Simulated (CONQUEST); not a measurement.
# Ta3Sn (Pm-3n) in CONQUEST: reference runs

Aim: a first look at Ta3Sn with PBE, on the cell as given and on a disturbed one.

All numbers are computed with CONQUEST 1.3; they aren't measurements. Logs are shortened: lines on timing, memory, paths and dates and some standing lists are left out, and cuts for length are marked.

**1. The crystal as given**

Symmetry: Pm-3n, No. 223, cubic system. Conventional cell: a = 5.276 Å, b = 5.276 Å, c = 5.276 Å, α = 90.00°, β = 90.00°, γ = 90.00°. Around Ta (site symmetry -4m2) lie 2 Ta at 2.64 Å and 4 Sn at 2.95 Å. Around Sn (site symmetry m-3) lie 12 Ta at 2.95 Å.

**2. Single point, PBE**

File Conquest_input:

```
IO.Title Ta3Sn
IO.Coordinates coords.dat
IO.FractionalAtomicCoords T
IO.Iprint 2
IO.Iprint_init 1
General.NumberOfSpecies 2
General.PseudopotentialType hamann
AtomMove.TypeOfRun static
AtomMove.FullStress T
Grid.GridCutoff 120
DM.SolutionMethod diagon
Diag.MPMesh T
Diag.GammaCentred T
Diag.MPMeshX 5
Diag.MPMeshY 5
Diag.MPMeshZ 5
Diag.kT 0.00183747
minE.SCTolerance 1e-6
SC.MaxIters 100
IO.AtomChargeOutput T
IO.DumpChargeDensity T
IO.DumpESPot T
%block ChemicalSpeciesLabel
1 180.950 Ta
2 118.710 Sn
%endblock
```

File coords.dat:

```
    9.9701950335     0.0000000000     0.0000000000
    0.0000000000     9.9701950335     0.0000000000
    0.0000000000     0.0000000000     9.9701950335
8
  0.2500000000   0.5000000000   0.0000000000 1 T T T
  0.7500000000   0.5000000000   0.0000000000 1 T T T
  0.0000000000   0.2500000000   0.5000000000 1 T T T
  0.5000000000   0.0000000000   0.2500000000 1 T T T
  0.0000000000   0.7500000000   0.5000000000 1 T T T
  0.5000000000   0.0000000000   0.7500000000 1 T T T
  0.5000000000   0.5000000000   0.5000000000 2 T T T
  0.0000000000   0.0000000000   0.0000000000 2 T T T
```

Potentials or basis: PseudoDojo NC PBE, DZP, grid cutoff 120 Ha.

The run is started by

```console
OMP_NUM_THREADS=1 Conquest
```

What it wrote:

```text
Simulation cell dimensions:     9.9702 a0 x     9.9702 a0 x     9.9702 a0

      Atomic coordinates (a0)
         Atom         X         Y         Z  Species
            1    2.4925    4.9851    0.0000        1
            2    7.4776    4.9851    0.0000        1
            3    0.0000    2.4925    4.9851        1
            4    4.9851    0.0000    2.4925        1
            5    0.0000    7.4776    4.9851        1
            6    4.9851    0.0000    7.4776        1
            7    4.9851    4.9851    4.9851        2
            8    0.0000    0.0000    0.0000        2

         Monkhorst-Pack mesh:   5 x   5 x   5 gamma-centred
        This calculation includes non-local pseudopotentials,
         with a maximum core radius of      7.79231071

    Job title: Ta3Sn
    Job to be run: static calculation

[... 5 lines left out ...]
      Using Fermi-Dirac smearing

    Integration grid size:     60 x   60 x   60

    Integration grid spacing:  0.166 a0 x 0.166 a0 x 0.166 a0

    Number of species:  2
    --------------------------------------------------------
    |   #  mass (au)  Charge (e)  SF Rad (a0)  NSF  Label  |
    --------------------------------------------------------
    |   1    180.950      13.000        7.976   19  Ta     |
    |   2    118.710      14.000        7.810   18  Sn     |
    --------------------------------------------------------
          SCF tolerance:                 0.00000100
          SCF iterations:               100

    The functional used will be GGA PBE96

           radial cut-off to be used is taken to be max PAO cut-off radius for this species:    7.792311

           greatest ang. mom. for making density from PAOs:  2

           radial cut-off to be used is taken to be max PAO cut-off radius for this species:    7.583710

           greatest ang. mom. for making density from PAOs:  2
    Minimum blocs/proc is     3375. Maximum blocs/proc is     3375
    set_atom_dens: In set_atomic_density, electrons :     106.000000000000
 matrix_size & matrix_size_padH =          150         150

    Screened ion int: energy:    -385.819735764142 Ha

    new_SC_potl: Starting.  Tolerance:  0.10000E-05

    PulayMixSC: Starting Pulay mixing, A_up =  0.500 A_dn =  0.500
    PulayMixSC: Spin non-polarised calculation.
          Harris-Foulkes Energy            :      -548.196531815255639 Ha
          GroundState Energy (E-(1/2)TS)   :      -548.198116649901976 Ha
          Free Energy (E-TS)               :      -548.199701484548314 Ha
          DFT Total Energy                 :      -548.110830905466173 Ha
          Total number of electrons        :       105.999999999996533
    PulayMixSC: Pulay iteration     1 residual:              0.14605E-02
          Harris-Foulkes Energy            :      -548.144089676401109 Ha
          GroundState Energy (E-(1/2)TS)   :      -548.145831880013588 Ha
          Free Energy (E-TS)               :      -548.147574083626068 Ha
          DFT Total Energy                 :      -548.138490810557187 Ha
          Total number of electrons        :       106.000084438089530
    PulayMixSC: Pulay iteration     2 residual:              0.51892E-03
          Harris-Foulkes Energy            :      -548.140335971841068 Ha
          GroundState Energy (E-(1/2)TS)   :      -548.142137078511269 Ha
          Free Energy (E-TS)               :      -548.143938185181469 Ha
          DFT Total Energy                 :      -548.140212911828257 Ha
          Total number of electrons        :       106.000138129643673
    PulayMixSC: Pulay iteration     3 residual:              0.13093E-03
          Harris-Foulkes Energy            :      -548.140314068464704 Ha
          GroundState Energy (E-(1/2)TS)   :      -548.142108170049369 Ha
          Free Energy (E-TS)               :      -548.143902271634033 Ha
          DFT Total Energy                 :      -548.140277242511729 Ha
          Total number of electrons        :       106.000154014103217
    PulayMixSC: Pulay iteration     4 residual:              0.38914E-04
          Harris-Foulkes Energy            :      -548.140294463957844 Ha
          GroundState Energy (E-(1/2)TS)   :      -548.142091019844202 Ha
          Free Energy (E-TS)               :      -548.143887575730560 Ha
          DFT Total Energy                 :      -548.140294336584930 Ha
          Total number of electrons        :       106.000159915437237
    PulayMixSC: Pulay iteration     5 residual:              0.30718E-05
          Harris-Foulkes Energy            :      -548.140294820653253 Ha
          GroundState Energy (E-(1/2)TS)   :      -548.142091244650601 Ha
          Free Energy (E-TS)               :      -548.143887668647949 Ha
          DFT Total Energy                 :      -548.140294816624646 Ha
          Total number of electrons        :       106.000160631464112
    PulayMixSC: Pulay iteration     6 residual:              0.70090E-06
    PulayMixSC: Reached SCF tolerance of  0.70090E-06 after      6 iterations
      | Number of electrons      =       106.000161
      |* band energy as 2Tr[K.H] =      -119.140103037223057 Ha
      |  screened ion-ion energy =      -385.819735764142138 Ha
      |  Ha correction           =         3.314126922801293 Ha
      |  XC correction           =       -46.494564302913901 Ha
      | GS Energy as E-(1/2)TS   =      -548.142091244650601 Ha
      | Free Energy as E-TS      =      -548.143887668647949 Ha
      |* Harris-Foulkes energy   =      -548.140294820653253 Ha
      |* DFT total energy        =      -548.140294816624646 Ha
      |  estimated accuracy      =        -0.000000004028607 Ha

    force: Forces on atoms (Ha/a0)
    force:  Atom   X              Y              Z
    force:     1  -0.0000000000   0.0000000000  -0.0000000000
    force:     2   0.0000000000   0.0000000000  -0.0000000000
    force:     3  -0.0000000000   0.0000000000   0.0000000000
    force:     4   0.0000000000  -0.0000000000  -0.0000000000
    force:     5  -0.0000000000  -0.0000000000   0.0000000000
    force:     6   0.0000000000  -0.0000000000   0.0000000000
    force:     7   0.0000000000   0.0000000000   0.0000000000
    force:     8  -0.0000000000  -0.0000000000  -0.0000000000

    force: Maximum force :        0.00000000(Ha/a0) on atom         5 in y direction
    force: Force Residual:        0.00000000 Ha/a0
    force: Total stress:         -6.39941304     0.00000000     0.00000000 GPa
                             0.00000000    -6.39941304     0.00000000
                             0.00000000     0.00000000    -6.39941304
    force: Average pressure:      6.39941304 GPa

    force: Finished force
    get_E_and_F: Change in energy during last step of electronic optimisation: -0.35670E-06

    BIBLIOGRAPHY: Please consider citing the following references in the conquest.bib file

    CONQUEST:         Bowler2002pt, Miyazaki2004, Nakata2020
    Basis:            Bowler2019
    DM:               Bowler:2006xr
    Pseudopotentials: Hamann2013, Bowler2019
    XC functional:    Perdew1996
```

Run time: 2.6 min. Hardware: 1 thread of Intel Xeon Platinum 8488C (Sapphire Rapids), shared host; peak memory 2.5 GiB.

Results:

```
Free energy            : -14915.7550 eV
Pressure               : 6.4 GPa
Band gap on the k mesh : none (metal or under the smearing width)
Mulliken charges       : Ta +0.07; Sn -0.22 e
```

Levels at points of the mesh, in eV from the Fermi level:
| k point | band 51 | band 52 | band 53 | band 54 | band 55 | band 56 |
| --- | --- | --- | --- | --- | --- | --- |
| (0.00, 0.00, 0.00) | -0.62 | -0.62 | -0.05 | -0.05 | 1.91 | 3.01 |

Caveat: Mulliken charges move with the basis; the basis of atomic orbitals isn't converged, which shifts pressures, moduli and gaps.

**3. Single point, PBE (atoms moved at random, drawn with an rms of 0.05 Å)**

Changes to Conquest_input since step 2:

```diff
@@ -20,4 +20,2 @@
 IO.AtomChargeOutput T
-IO.DumpChargeDensity T
-IO.DumpESPot T
 %block ChemicalSpeciesLabel
```

File coords.dat:

```
    9.9701950335     0.0000000000     0.0000000000
    0.0000000000     9.9701950335     0.0000000000
    0.0000000000     0.0000000000     9.9701950335
8
  0.2503800000   0.5100530000   0.9992770000 1 T T T
  0.7519400000   0.4967570000   0.9953730000 1 T T T
  0.0078810000   0.2501110000   0.4914750000 1 T T T
  0.5082250000   0.0065350000   0.2487490000 1 T T T
  0.9986630000   0.7596800000   0.5113230000 1 T T T
  0.5031590000   0.0056910000   0.7427660000 1 T T T
  0.4922480000   0.4982270000   0.5097110000 2 T T T
  0.9989160000   0.0082240000   0.9851430000 2 T T T
```

Potentials or basis: PseudoDojo NC PBE, DZP, grid cutoff 120 Ha.

The run is started by

```console
OMP_NUM_THREADS=1 Conquest
```

What it wrote:

```text
Simulation cell dimensions:     9.9702 a0 x     9.9702 a0 x     9.9702 a0

      Atomic coordinates (a0)
         Atom         X         Y         Z  Species
            1    2.4963    5.0853    9.9630        1
            2    7.4970    4.9528    9.9241        1
            3    0.0786    2.4937    4.9001        1
            4    5.0671    0.0652    2.4801        1
            5    9.9569    7.5742    5.0980        1
            6    5.0166    0.0567    7.4055        1
            7    4.9078    4.9674    5.0819        2
            8    9.9594    0.0820    9.8221        2

         Monkhorst-Pack mesh:   5 x   5 x   5 gamma-centred
        This calculation includes non-local pseudopotentials,
         with a maximum core radius of      7.79231071

    Job title: Ta3Sn
    Job to be run: static calculation

[... 5 lines left out ...]
      Using Fermi-Dirac smearing

    Integration grid size:     60 x   60 x   60

    Integration grid spacing:  0.166 a0 x 0.166 a0 x 0.166 a0

    Number of species:  2
    --------------------------------------------------------
    |   #  mass (au)  Charge (e)  SF Rad (a0)  NSF  Label  |
    --------------------------------------------------------
    |   1    180.950      13.000        7.976   19  Ta     |
    |   2    118.710      14.000        7.810   18  Sn     |
    --------------------------------------------------------
          SCF tolerance:                 0.00000100
          SCF iterations:               100

    The functional used will be GGA PBE96

           radial cut-off to be used is taken to be max PAO cut-off radius for this species:    7.792311

           greatest ang. mom. for making density from PAOs:  2

           radial cut-off to be used is taken to be max PAO cut-off radius for this species:    7.583710

           greatest ang. mom. for making density from PAOs:  2
    Minimum blocs/proc is     3375. Maximum blocs/proc is     3375
    set_atom_dens: In set_atomic_density, electrons :     106.000000000000
 matrix_size & matrix_size_padH =          150         150

    Screened ion int: energy:    -385.781523622225 Ha

    new_SC_potl: Starting.  Tolerance:  0.10000E-05

    PulayMixSC: Starting Pulay mixing, A_up =  0.500 A_dn =  0.500
    PulayMixSC: Spin non-polarised calculation.
          Harris-Foulkes Energy            :      -548.191412221857718 Ha
          GroundState Energy (E-(1/2)TS)   :      -548.192730645319102 Ha
          Free Energy (E-TS)               :      -548.194049068780487 Ha
          DFT Total Energy                 :      -548.105636637831594 Ha
          Total number of electrons        :       106.000000000003794
    PulayMixSC: Pulay iteration     1 residual:              0.14560E-02
          Harris-Foulkes Energy            :      -548.139715410139388 Ha
          GroundState Energy (E-(1/2)TS)   :      -548.141145591788927 Ha
          Free Energy (E-TS)               :      -548.142575773438466 Ha
          DFT Total Energy                 :      -548.131198294424394 Ha
          Total number of electrons        :       106.000087367365808
    PulayMixSC: Pulay iteration     2 residual:              0.53349E-03
          Harris-Foulkes Energy            :      -548.141849755231306 Ha
          GroundState Energy (E-(1/2)TS)   :      -548.143272125728799 Ha
          Free Energy (E-TS)               :      -548.144694496226293 Ha
          DFT Total Energy                 :      -548.096243302239941 Ha
          Total number of electrons        :       106.000143504977018
    PulayMixSC: Pulay iteration     3 residual:              0.48957E-03
          Harris-Foulkes Energy            :      -548.136735075501861 Ha
          GroundState Energy (E-(1/2)TS)   :      -548.138218498637571 Ha
          Free Energy (E-TS)               :      -548.139701921773167 Ha
          DFT Total Energy                 :      -548.126675753650943 Ha
[... 32 lines left out ...]
          Harris-Foulkes Energy            :      -548.135499479025611 Ha
          GroundState Energy (E-(1/2)TS)   :      -548.136972075339600 Ha
          Free Energy (E-TS)               :      -548.138444671653588 Ha
          DFT Total Energy                 :      -548.135497763320359 Ha
          Total number of electrons        :       106.000169886013055
    PulayMixSC: Pulay iteration    10 residual:              0.29064E-05
          Harris-Foulkes Energy            :      -548.135499400734489 Ha
          GroundState Energy (E-(1/2)TS)   :      -548.136972270627894 Ha
          Free Energy (E-TS)               :      -548.138445140521299 Ha
          DFT Total Energy                 :      -548.135498831809741 Ha
          Total number of electrons        :       106.000169400586969
    PulayMixSC: Pulay iteration    11 residual:              0.15989E-05
          Harris-Foulkes Energy            :      -548.135499704768222 Ha
          GroundState Energy (E-(1/2)TS)   :      -548.136972462694530 Ha
          Free Energy (E-TS)               :      -548.138445220620724 Ha
          DFT Total Energy                 :      -548.135499567467150 Ha
          Total number of electrons        :       106.000169677124248
    PulayMixSC: Pulay iteration    12 residual:              0.84241E-06
    PulayMixSC: Reached SCF tolerance of  0.84241E-06 after     12 iterations
      | Number of electrons      =       106.000170
      |* band energy as 2Tr[K.H] =      -119.150068655572341 Ha
      |  screened ion-ion energy =      -385.781523622225279 Ha
      |  Ha correction           =         3.287828396435404 Ha
      |  XC correction           =       -46.491741961547341 Ha
      | GS Energy as E-(1/2)TS   =      -548.136972462694530 Ha
      | Free Energy as E-TS      =      -548.138445220620724 Ha
      |* Harris-Foulkes energy   =      -548.135499704768222 Ha
      |* DFT total energy        =      -548.135499567467150 Ha
      |  estimated accuracy      =        -0.000000137301072 Ha

    force: Forces on atoms (Ha/a0)
    force:  Atom   X              Y              Z
    force:     1   0.0022059400   0.0018604142   0.0071895613
    force:     2  -0.0016631851   0.0051518698   0.0069509389
    force:     3  -0.0074762309   0.0121605687  -0.0077303678
    force:     4  -0.0043795062  -0.0050893141  -0.0061359818
    force:     5  -0.0049272923  -0.0159522373  -0.0149439847
    force:     6  -0.0044174045  -0.0048943114   0.0099710490
    force:     7   0.0130019279   0.0107698905  -0.0160394518
    force:     8   0.0076648506  -0.0040071521   0.0207149123

    force: Maximum force :        0.02071491(Ha/a0) on atom         8 in z direction
    force: Force Residual:        0.01648897 Ha/a0
    force: Total stress:         -5.37091784     0.13615518    -0.00673779 GPa
                             0.13615518    -7.34693663    -0.80077744
                            -0.00673779    -0.80077744    -7.81224300
    force: Average pressure:      6.84336582 GPa

    force: Finished force
    get_E_and_F: Change in energy during last step of electronic optimisation: -0.30403E-06

    BIBLIOGRAPHY: Please consider citing the following references in the conquest.bib file

    CONQUEST:         Bowler2002pt, Miyazaki2004, Nakata2020
    Basis:            Bowler2019
    DM:               Bowler:2006xr
    Pseudopotentials: Hamann2013, Bowler2019
    XC functional:    Perdew1996
```

Run time: 3.7 min. Hardware: 1 thread of Intel Xeon Platinum 8488C (Sapphire Rapids), shared host; peak memory 2.5 GiB.

Results:

```
Free energy            : -14915.6069 eV
Pressure               : 6.8 GPa
Largest force          : 1.197 eV/Å
Band gap on the k mesh : none (metal or under the smearing width)
Mulliken charges       : Ta +0.08, +0.09, +0.07; Sn -0.23, -0.24 e
```

Forces in eV/Å, atoms in the order of the input:
```
Ta   0.113  0.096  0.370
Ta  -0.086  0.265  0.357
Ta  -0.384  0.625 -0.398
Ta  -0.225 -0.262 -0.316
Ta  -0.253 -0.820 -0.768
Ta  -0.227 -0.252  0.513
Sn   0.669  0.554 -0.825
Sn   0.394 -0.206  1.065
```

Stress tensor (GPa, compression positive):
```
 5.37 -0.14  0.01
-0.14  7.35  0.80
 0.01  0.80  7.81
```

Caveat: Mulliken charges move with the basis; the basis of atomic orbitals isn't converged, which shifts pressures, moduli and gaps. The run has no spin-orbit coupling, so splittings on Ta are missing.
